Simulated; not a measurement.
**KAsF6: levels and charges under dearer methods**

A database entry relaxed whole under PBEsol at zero pressure (R-3m, No. 166):

```xyz
8
Lattice="3.7441 2.1616 2.4090 -3.7441 2.1616 2.4090 0.0000 -4.3233 2.4090" Properties=species:S:1:pos:R:3 pbc="T T T"
K     0.0000    0.0000    3.6135
As    0.0000    0.0000    0.0000
F     0.0000   -2.9043    3.4357
F     2.5152    1.4521    3.4357
F    -2.5152    1.4521    3.4357
F    -2.5152   -1.4521    3.7912
F     0.0000    2.9043    3.7912
F     2.5152   -1.4521    3.7912
```

Its volume is 14.62 Å³ an atom, +3.6 % against the entry's 14.11, which is old or was flagged in a check.

Single points on this cell with plane-wave PAW DFT (hybrids 420 eV; fermi-dirac occupations of width 0.020 eV; no moments): HSE06 on a 4×4×4 Γ-centred mesh; PBE0 on a 4×4×4 Γ-centred mesh. A PBEsol run on the same cell placed the band edges, to judge whether these meshes hold them.

**Question.** What does each level give for gap and charges?

**Answer.** The runs give:

| level | gap (eV), or kind | pressure (GPa) | Bader charge of K (e) | Bader charge of As (e) | Bader charge of F (e) |
| --- | --- | --- | --- | --- | --- |
| HSE06 | 7.73 | -2.1 | +0.94 | +3.28 | -0.70 |
| PBE0 | 8.51 | -2.0 | +0.94 | +3.27 | -0.70 |

PBE0 keeps its exact exchange at long range, where HSE06 screens it, and its gap is wider by 0.78 eV on their common mesh.

Caveats: the relaxation kept the start's symmetry; HSE06 is read on its mesh and at the zone's corners, PBE0 on its mesh alone; hybrid pressures are good to a few tenths of a GPa; no spin-orbit coupling, which narrows gaps of heavier elements; pressure is positive in compression.

Run times: 4 timed runs behind this (inputs of 8 atoms) took 36 s to 2.5 min of wall time each, on 2 threads of Arm Neoverse V1. Launch command: `dft run input.yaml --threads 2 --pin off --max-ram 5632MiB --backend cpu --events-out ev --progress --plain --runs-dir out`. The hosts were shared, and the program was a development build.
